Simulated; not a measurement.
## Fixed-spin-moment curve of BeCo

The cell (2 atoms) is BeCo as an experimental structure (space group Pm-3m). Source: COD entry 9008806; it may be a high-temperature, high-pressure or metastable form.

```xyz
2
Lattice="2.6060 0.0000 0.0000 0.0000 2.6060 0.0000 0.0000 0.0000 2.6060" Properties=species:S:1:pos:R:3 pbc="T T T"
Be    0.0000    0.0000    0.0000
Co    1.3030    1.3030    1.3030
```

Site labels below count the atoms in this order, from 1.

The calculation used DFT, PBE+U, PAW, plane waves, scalar-relativistic.

* Hubbard term (Dudarev form): U − J = 3.32 eV on Co d, on Löwdin-orthonormalised all-electron atomic orbitals
* Plane-wave cutoff: 420 eV
* k-point mesh: 10×10×10 (Γ-centred)
* Occupations: Fermi–Dirac smearing, 0.1 eV
* Valence electrons: 19

Moments by site are taken inside atomic spheres; the rest lies between them.

A static U favours moments and orbital order; the result depends on U and need not be the measured state. The U is a test value, not one fitted to this metal, and a U on a metal's d shells tends to overstate moments.

The total moment of the cell is held fixed (separate Fermi levels for the two spins), shared at the start among the Co atoms with one sign; no search for lower states follows. F is the free energy per cell, and F(lowest) that of the lowest run, the runs with a free moment included. Each row is one local solution, which need not be the lowest state at that M. The run at M = 0 starts without moments and gives the spin-unpolarised solution. The cell holds one magnetic atom, so only parallel order fits; orders in a larger cell may lie lower.

The run at M = 0.90 μB took 1.6 s on 2 threads of Arm Neoverse V2, with other jobs on the host, peak memory 0.28 GiB.

| fixed M (μB/cell) | F − F(lowest) (meV/cell) | moments of Co2 (μB) |
| --- | --- | --- |
| 0.00 | 0 | 0.00 |
| 0.22 | ? | ? |
| 0.45 | 10 | 0.52 |
| 0.67 | 18 | 0.75 |
| 0.90 | 68 | 0.98 |
| 1.12 | ? | ? |
| 1.35 | 229 | 1.40 |
| 1.57 | 328 | 1.57 |
| 1.80 | 448 | 1.74 |

(1) Fill in the row for M = 0.22 μB.

(2) Fill in the row for M = 1.12 μB.

Answers

(1) 5 meV; moments Co2 0.24 μB.

(2) 135 meV; moments Co2 1.20 μB.

With the constraint released: “usual moment, free total moment [Co2 3.00 μB]” ends at 0.00 μB, 0 meV; “usual moment scaled by 0.1, free total moment [Co2 0.30 μB]” ends at 0.00 μB, 0 meV.
